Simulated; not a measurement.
**ZrIn: how the free axis answers a strain**

ZrIn, P4/mmm, a = 3.159 Å, c = 4.448 Å. The structure is a Materials Project entry; whether it is the stable form wasn't checked. The program: PBE, PAW, 420 eV, Γ-centred 14×14×10 mesh on 2 atoms, Gaussian smearing 0.10 eV; no spin polarisation. Series: biaxial strain in the a-b plane, c and atoms relaxed; x is the strain in per cent. y is the change of c in per cent of 4.448 Å.

| x (%) | y (%) |
| --- | --- |
| -3.0 | 3.45 |
| -2.0 | 2.21 |
| -1.0 | 1.10 |
| 0.0 | 0.00 |
| 1.0 | -1.17 |
| 2.0 | -2.39 |
| 3.0 | ? |

Task: Fit y = c1 x + c2 x² to the other rows, say what c1 measures, and predict the missing y.

Result: Least squares on the rows shown. y = −1.162 x − 0.009753 x². With no stress along c, c1 = −2C13/C33 = -1.162. With a term in x³ added, the coefficient of x becomes -1.109, 5 % less, which shows how far this figure hangs on the form. At x = 3.0 the fit asked for gives -3.57 %. The run gave -3.47 %, so the fit is 0.10 % too low, 1.4 % of the span of the series, against an rms of 0.05 % on the fitted rows. The row lies outside the fitted range. With a term in x³ added, a fit to the same known rows predicts -3.84 %, further off still.

Wall times with 2 atoms in the input, where recorded: PBE single point, 8 s; PBE cell relaxation (6 runs), 63 to 79 s each. They ran on one thread (processor not recorded). The times give a sense of scale, and aren't a controlled comparison. The program was a development build.
